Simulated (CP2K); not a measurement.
InTe: equation of state with LDA

Crystal: InTe.

```
Te In
1.0
     4.35578    0.00000    0.00000
     2.17789    3.77221    0.00000
     2.17789    1.25740    3.55648
Te In
1 1
Direct
  0.50000 0.50000 0.50000
  0.00000 0.00000 0.00000
```

* Program: CP2K 2026.2
* Task: equation of state
* Functional: LDA
* Potentials or basis: GTH_POTENTIALS Te GTH-PADE-q6, In GTH-PADE-q13; TZVP-MOLOPT-PBE-GTH basis
* Density cutoff: 6123 eV
* k mesh: 8 × 8 × 8
* Occupations: fermi-dirac, width 0.05 eV
* Spin: no spin polarisation
* SCF solver: diagonalisation with k points
* Quickstep method: GPW
* EPS_DEFAULT: 1.0E-9
* EPS_SCF: 1.0E-6
* MAX_SCF: 100
* SCF_GUESS: ATOMIC
* k points reduced by the point group: yes
* Mesh centred on Gamma: yes
* CHOLESKY: OFF
* EPS_EIGVAL: 1.0E-7
* MIXING METHOD: BROYDEN_MIXING
* MIXING ALPHA: 0.4
* NBUFFER: 8
* NGRIDS: 5
* Basis sets: Te TZVP-MOLOPT-PBE-GTH-q6, In TZVP-MOLOPT-PBE-GTH-q13
* Potentials: Te GTH-PADE-q6 of GTH_POTENTIALS, In GTH-PADE-q13 of GTH_POTENTIALS
* ADDED_MOS: [10]
* REL_CUTOFF (Ry): 60 Ry
* MIXING BETA (1/bohr): 1.5 1/bohr
* CUTOFF of the grids: 450 Ry

| Property | Result |
| --- | --- |
| Equilibrium volume | 28.62 Å³/atom |
| Bulk modulus | 52 GPa |
| Pressure derivative of the bulk modulus | 5.0 |

Energy against volume, from the lowest point:
| volume (Å³/atom) | energy (meV/atom) |
| --- | --- |
| 27.465 | 8.27 |
| 28.049 | 1.94 |
| 28.634 | 0.00 |
| 29.218 | 1.92 |
| 29.802 | 7.27 |
| 30.387 | 15.65 |
| 30.971 | 26.73 |

All runs of the series together: 3.2 min on 2 threads of Arm Neoverse V2 (shared host).

Caveat: the basis of atomic orbitals isn't converged, which shifts pressures, moduli and gaps. Spin-orbit coupling is left out, which matters for the levels of Te.
